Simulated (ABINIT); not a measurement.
Here is an ABINIT 10.8.3 (patched build) calculation.

run.abi

```
pp_dirpath "./"
pseudos "Sr.upf, Si.upf, Al.upf, H.upf"

acell 4.229390708 4.2293907079 4.964784 Angstrom
rprim
     1.0000000000     0.0000000000     0.0000000000
    -0.5000000000     0.8660254038     0.0000000000
     0.0000000000     0.0000000000     1.0000000000
ntypat 4
znucl 38 14 13 1
natom 4
typat 1 2 3 4
xred
     0.0000000000     0.0000000000     0.0001850000
     0.3333333333     0.6666666667     0.5547350000
     0.6666666667     0.3333333333     0.4604260000
     0.6666666667     0.3333333333     0.1076540000

ecut 843.552974 eV

kptopt 1
ngkpt 5 5 4
nshiftk 1
shiftk 0.0 0.0 0.0

ixc 7

nband 13
occopt 3
tsmear 0.05 eV

nstep 100
tolvrs 1.0e-10

iomode 3
prtwf 0
prteig 0
prtebands 0
enunit 1
prtvol 2
prtden 1
prtvha 1
prtvclmb 1
prtpot 1
prtelf 1
```

Potentials or basis: PseudoDojo NC SR LDA v0.4 stringent.

Command:

```console
$ abinit run.abi > log 2>&1
```

Problem. Estimate the band gap on the k mesh.

Solution. 0.61 eV, indirect (least direct gap 1.49 eV).

Problem. Predict the largest force.

Solution. 0.038 eV/Å.

Problem. Estimate the pressure.

Solution. -3.7 GPa.

Forces in eV/Å, atoms in the order of the input:
```
Sr   0.000  0.000  0.013
Si   0.000  0.000 -0.014
Al   0.000  0.000  0.038
H    0.000  0.000 -0.037
```

Caveat: the cutoff is short for stress, so the pressure is rough; an odd mesh through Γ misses points on the zone boundary, where band edges often lie.

Cost: the LDA single point behind this (4 atoms in its input) took 55 s (wall time) on one thread of Intel Xeon at 2.7 GHz. The host was shared with other jobs, which can slow a run.
